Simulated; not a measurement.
Lattice dynamics at Γ of ZrO₂ (Pnma)

Perturbation theory with PBEsol on the PBEsol cell, ground state and force constants on a 4×6×4 mesh. No spin polarisation and no zero-point or thermal motion.

Space group Pnma (No. 62), orthorhombic; a = 5.552 Å, b = 3.319 Å, c = 6.472 Å in the conventional setting, 9.94 Å³ an atom. Around Zr lie 9 O at 2.13–2.54 Å; around O lie 5 Zr at 2.17–2.54 Å; around O lie 4 Zr at 2.13–2.16 Å.

```
Zr O
1.0
     5.55219    0.00000    0.00000
     0.00000    3.31943    0.00000
     0.00000    0.00000    6.47240
Zr O
4 8
Direct
  0.75319 0.25000 0.11095
  0.24681 0.75000 0.88905
  0.25319 0.25000 0.38905
  0.74681 0.75000 0.61095
  0.97581 0.75000 0.33890
  0.02419 0.25000 0.66110
  0.47581 0.75000 0.16110
  0.52419 0.25000 0.83890
  0.85996 0.75000 0.92538
  0.14004 0.25000 0.07462
  0.35996 0.75000 0.57462
  0.64004 0.25000 0.42538
```

Optical modes without the longitudinal term:
```
ω (cm⁻¹)  degeneracy  IR intensity, summed over the level ((D/Å)²/amu)
     113           1                                              0.00
     148           1                                              0.00
     159           1                                              0.00
     164           1                                             13.55
     165           1                                              0.00
     197           1                                             23.41
     235           1                                              0.00
     272           1                                              0.00
     278           1                                             85.17
     299           1                                             27.49
     301           1                                              0.00
     334           1                                              0.00
     347           1                                              0.00
     353           1                                             65.83
     367           1                                              0.00
     378           1                                              0.00
     380           1                                              8.93
     397           1                                              0.00
     412           1                                             49.54
     427           1                                              0.00
     465           1                                              0.00
     499           1                                              3.72
     524           1                                             14.24
     531           1                                              0.00
     545           1                                              0.00
     548           1                                              0.00
     580           1                                              0.00
     583           1                                              0.00
     586           1                                             13.27
     603           1                                              0.00
     621           1                                              2.28
     641           1                                              0.00
     678           1                                              0.16
```

The zone-centre optical frequencies run from 113 to 678 cm⁻¹, none imaginary (the rest of the zone wasn't tested). With the long-range field the highest mode reaches 705 cm⁻¹. Of the real levels 12 are infrared active, the strongest at 278 cm⁻¹.

ε∞: 6.35, 6.17 and 6.33 along x, y and z. With the ions relaxed, ε⁰ is 28.0, 26.8 and 26.9 along x, y and z. Born charges, averaged over directions: Zr +5.12, O -2.57 to -2.55 e. The program notes that the ground state's band table doesn't vouch for all the bands that the response reads.

For comparison, on the r2SCAN cell the mean ε∞ is 5.76 with r2SCAN (ground state on 4×6×4; least gap 3.45 eV in its run on 6×8×4 and the special points).

The runs are scalar-relativistic, without spin-orbit coupling.

Time and hardware: 7 timed runs behind this took 3.5 to 43 s of wall time each (median 12 s), on one NVIDIA H100 GPU, with 2 threads of AMD EPYC 7R13 (Zen 3). For example: r2SCAN single point (12 atoms), 3.5 s; PBE band structure (12 atoms), 3.6 s; PBEsol relaxation (12 atoms), 7.4 s; r2SCAN relaxation (12 atoms), 12 s; PBE relaxation (12 atoms), 12 s; PBEsol phonon run, 31 s. The times give a sense of scale, and aren't a controlled comparison. The hosts were shared with other jobs. The program was a development build.
